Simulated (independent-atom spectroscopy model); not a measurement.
Peak areas are calculated for a homogeneous solid (computed cross sections, dipole angular factors, TPP-2M paths, tabulated binding energies of the elements, no chemical shifts). The TPP-2M gap parameter is set to 0, which shortens the paths if the solid is an insulator. At this photon energy non-dipole terms are ignored and TPP-2M is extrapolated. Listed are full shells bound by more than 14 eV, with kinetic energy above 150 eV and area above 1 % of the strongest (a doublet is listed only if both partners pass the cuts on binding and kinetic energy, and then whole if its stronger partner passes 1 %); Auger lines and the 2s levels of N, O and F are left out, and shallow levels are bands in real solids. Conditions: photon energy 2984.3 eV, 60° between source and analyser; density 7.754 g/cm³.

Question: Which composition gives this spectrum?

```
binding energy (eV)  relative intensity
               26.3                 4.7
               49.9                 1.7
              153.6                40.2
              162.5                 2.1
              163.6                 1.1
              230.9                 5.6
              293.2                22.0
              333.5                11.1
              414.2                 9.2
             1292.0               100.0
             1333.0                70.3
             1676.0                55.0
             1842.0                23.8
             2047.0                14.8
             2472.0                26.6
```

In this model the signal per atom, relative to the largest, is 1.00 for the peak at 1292.0, 0.266 for the peak at 2472.0.

A. DyS₂
B. Dy₂S₃
C. Dy₅S₇
D. DyS

Answer: D. Assignments: 26.3 Dy 5p, 49.9 Dy 5s, 153.6 Dy 4d, 162.5 S 2p3/2, 163.6 S 2p1/2, 230.9 S 2s, 293.2 Dy 4p3/2, 333.5 Dy 4p1/2, 414.2 Dy 4s, 1292.0 Dy 3d5/2, 1333.0 Dy 3d3/2, 1676.0 Dy 3p3/2, 1842.0 Dy 3p1/2, 2047.0 Dy 3s, 2472.0 S 1s. Intensity over signal per atom gives Dy 100.0/1.00 ≈ 100, S 26.6/0.266 ≈ 100, in the ratio 1 : 1.
